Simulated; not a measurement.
BW: rattling a relaxed structure

It was relaxed at this level from a Materials Project cell.

Computed with DFT PBE, scalar-relativistic, plane waves, PAW. Plane waves to 420 eV, a k mesh through Γ of 16×16×16 on the computed 4-atom cell and Gaussian smearing (0.10 eV); no spin polarisation.

The cell below (4 atoms, space group Cmcm (No. 63)) is relaxed within its symmetry.

```xyz
4
Lattice="1.5897 -4.2527 0.0000 1.5897 4.2527 0.0000 0.0000 0.0000 3.1037" Properties=species:S:1:pos:R:3 pbc="T T T"
B     1.5897    3.7344    2.3278
B     1.5897   -3.7344    0.7759
W     1.5897    1.2302    2.3278
W     1.5897   -1.2302    0.7759
```

For the test a repeat of it with 8 atoms (edges 3.10, 4.54, 6.36 Å) was strained at random (σ = 1.5 % a component), the atoms were moved at random (σ = 0.05 Å), and all was relaxed again on a coarse 8×6×4 mesh (in the run’s order of axes) with 0.20 eV smearing, with no symmetry imposed.

These runs have no spin–orbit coupling, which can matter for W.

Task: Does it come back?

Result: It returns, within 1 meV/atom of the unmoved cell on that mesh and with the same symmetry when read at 0.1 Å. So it is stable against the distortions that fit this cell and that this random move excites. Modes that don't fit the cell aren't tested.

Wall times, where recorded: PBE single point (8 atoms), 12 s; PBE cell relaxation (2 runs, 4 to 8 atoms), 3.2 to 3.4 min each. They ran on one thread of Intel Xeon Platinum 8259CL (Skylake/Cascade Lake). Each time covers all that its run computed. The hosts were shared, and the program was a development build.
